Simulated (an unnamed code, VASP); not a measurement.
Two plane-wave programs on SiGe

Contents of INCAR:

```
ALGO = Normal
EDIFF = 1E-6
ENCUT = 520
GGA = PS
ISIF = 2
ISMEAR = 0
LASPH = True
LCHARG = False
LREAL = False
LWAVE = False
NBANDS = 26
NELM = 100
PREC = Accurate
SIGMA = 0.05
```

File KPOINTS:

```
k-points
0
Gamma
  12 12 6
```

POSCAR

```
SiGe
1.0
    3.8045754344      0.0000000000      0.0000000000
   -1.9022877172      3.2948589768      0.0000000000
    0.0000000000      0.0000000000      6.4792954609
Si Ge
2 2
Direct
    0.6666666700      0.3333333300      0.8792575982
    0.3333333300      0.6666666700      0.3792575982
    0.6666666700      0.3333333300      0.4957414018
    0.3333333300      0.6666666700     -0.0042585982
```

Input for the unnamed code:

```yaml
crystal:
  lattice:
    - [3.8045754344, 0.0, 0.0]
    - [-1.9022877172, 3.2948589768, 0.0]
    - [0.0, 0.0, 6.4792954609]
  atoms:
    - { symbol: Si, position: [0.66666667, 0.33333333, 0.8792575982] }
    - { symbol: Si, position: [0.33333333, 0.66666667, 0.3792575982] }
    - { symbol: Ge, position: [0.66666667, 0.33333333, 0.4957414018] }
    - { symbol: Ge, position: [0.33333333, 0.66666667, -0.0042585982] }
basis:
  ecutwfc: 420
kpoints:
  mp_grid: { grid: [12, 12, 6] }
hamiltonian:
  xc: pbesol
scf:
  occupations: { method: gaussian, width: 0.05 }
output:
  forces: true
  stress: true
  eigenvalues: true
  populations: true
```

Alike in both runs: task single point; functional PBEsol; k mesh 12 × 12 × 6; occupations gaussian, width 0.05 eV; no spin polarisation.

```csv
,VASP,unnamed code
version,VASP 6.6.1,unnamed code
potentials or method,"VASP PAW PBE potentials, release 64 (Si, Ge_d)","scalar-relativistic, plane waves, PAW"
plane-wave cutoff (eV),520,420
valence electrons in the cell,36,36
```

```csv
,VASP,unnamed code,unnamed code less VASP
gap on the k mesh at the Fermi level (eV),0.39,0.39,-0.003
least direct gap on the mesh (eV),0.81,0.80,-0.009
pressure (GPa),4.5,4.6,+0.06
largest component of the traceless stress (GPa),6.83,6.83,-0.002
rms of the force components (eV/Å),0.586,0.589,+0.0024
```

Atom by atom the forces differ by 0.002 eV/Å (rms over components). The functional is the same, so the differences come from potentials, cutoffs and numerics.

Caveats: the PAW data sets were made with another functional, which shifts forces and pressure a little (VASP). A k mesh can miss the band edges.

Run times:

|  | unnamed code | VASP |
| --- | --- | --- |
| wall time | 25 s | not given |
| run on | 1 thread | 1 core |
| processor | not recorded | Intel Xeon 6975P-C (Granite Rapids) |
| launch command | `dft run input.yaml --threads 1 --pin off --max-ram 1331MiB --backend cpu --events-out ev --progress --plain --runs-dir out` | `mpirun -np 1 vasp_std > vasp.out` |

Each run was timed once on a shared host, so it is rough. A run may also have computed things that aren't shown. The unnamed code was a development build.
